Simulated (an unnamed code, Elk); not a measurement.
## AlRh (Pm-3m): two all-electron programs compared

```yaml
crystal:
  lattice:
    - [2.97732, 0.00000, 0.00000]
    - [0.00000, 2.97732, 0.00000]
    - [0.00000, 0.00000, 2.97732]
  atoms:
    - { symbol: Al, position: [0.00000, 0.00000, 0.00000] }
    - { symbol: Rh, position: [0.50000, 0.50000, 0.50000] }
```

Cell and positions are as listed in the database, not relaxed. Both programs use LDA, scalar-relativistic bands, a 10×10×10 mesh for the density and a 16×16×16 mesh for the levels. Elk 11.2.3 with local patches: APW+lo, RKmax 7.5, extra and conduction local orbitals on the fine mesh. The unnamed code: LAPW with a basis error target of 1 meV/atom.

(1) How do the interband spectra along x compare, as means of ε₂ over windows of 3 eV (independent particles; Gaussian lines of σ = 0.15 eV in the unnamed code, Lorentzian lines of half width 0.19 eV in Elk)?

(2) And the Drude plasma energy along x?

Results:

(1) 

```tsv
window (eV)	Elk	unnamed code	unnamed code/Elk
3 to 6	7.28	7.21	0.99
6 to 9	7.79	8.18	1.05
9 to 12	5.30	5.40	1.02
12 to 15	2.08	2.02	0.97
15 to 18	1.16	1.11	0.96
```

Lorentzian tails move some weight between windows, most of all next to a gap or a strong peak.

(2) Elk's sum at the mesh points (smearing 0.19 eV) gives 4.92 eV, the unnamed code's at the mesh points (smearing 0.054 eV) 4.16 eV, and a sum over the unnamed code's slopes with each state quadratic over its cell 4.69 eV. Sums at mesh points hang on mesh and smearing, so their spread is mostly sampling and not basis.

Limits of these numbers: these sums move with the mesh, by several per cent and more for small sheets.

Wall times with 2 atoms in the input: LDA band structure in the unnamed code, 73 s, on one thread of Arm Neoverse V2. Each time covers all that its run computed. The hosts were shared, so the times are rough. The unnamed code was a development build.
